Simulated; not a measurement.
The system is Ti3Sn.

```
CELL_PARAMETERS angstrom
4.15693 0.00000 0.00000
0.00000 4.15693 0.00000
0.00000 0.00000 4.15693
ATOMIC_POSITIONS crystal
Sn 0.00000 0.00000 0.00000
Ti 0.00000 0.50000 0.50000
Ti 0.50000 0.00000 0.50000
Ti 0.50000 0.50000 0.00000
```

Measurements of this composition are mostly on another form, of space group No. 194.

- Program: an electronic-structure code
- Task: single point
- Functional: PBEsol
- Potentials or basis: all-electron LAPW, scalar-relativistic
- Cutoff: 219 eV (chosen from the basis error)
- Basis error allowed: 0.001 eV/atom
- k mesh: 7 × 7 × 7
- Occupations: fermi-dirac, width 0.05 eV
- Spin: no spin polarisation

On this cell: pressure -3.7 GPa; largest force zero by symmetry; band gap on the k mesh none (metal or under the smearing width).

The same run follows on a disturbed copy (atoms moved at random, drawn with an rms of 0.05 Å):

```
Sn Ti
1.0
     4.15693    0.00000    0.00000
     0.00000    4.15693    0.00000
     0.00000    0.00000    4.15693
Sn Ti
1 3
Direct
  0.99729 0.99839 0.98779
  0.00525 0.49918 0.50469
  0.50867 0.00175 0.49692
  0.50118 0.50941 0.99416
```

Q: What does the disturbed cell give?

A: The energy (extrapolated to zero smearing) moves by +7.1 meV/atom; pressure -3.5 GPa; largest force 0.551 eV/Å; band gap on the k mesh none (metal or under the smearing width).

Forces on the atoms (eV/Å):
```
Sn   0.277  0.199  0.433
Ti  -0.046  0.104 -0.390
Ti  -0.268  0.008 -0.076
Ti   0.036 -0.311  0.034
```

Stress tensor (GPa, compression positive):
```
-3.52  0.02  0.08
 0.02 -3.47 -0.02
 0.08 -0.02 -3.48
```

Cost: of two timed runs behind this (PBEsol single point; inputs of 4 atoms), the shorter took 8.4 s of wall time and the longer 2 min, on 2 threads of Arm Neoverse V2. Launch command: `dft run input.yaml --threads 2 --pin off --max-ram 8192MiB --backend cpu --events-out ev --progress --plain --runs-dir out`. The hosts were shared, so the times are rough. The program was a development build.
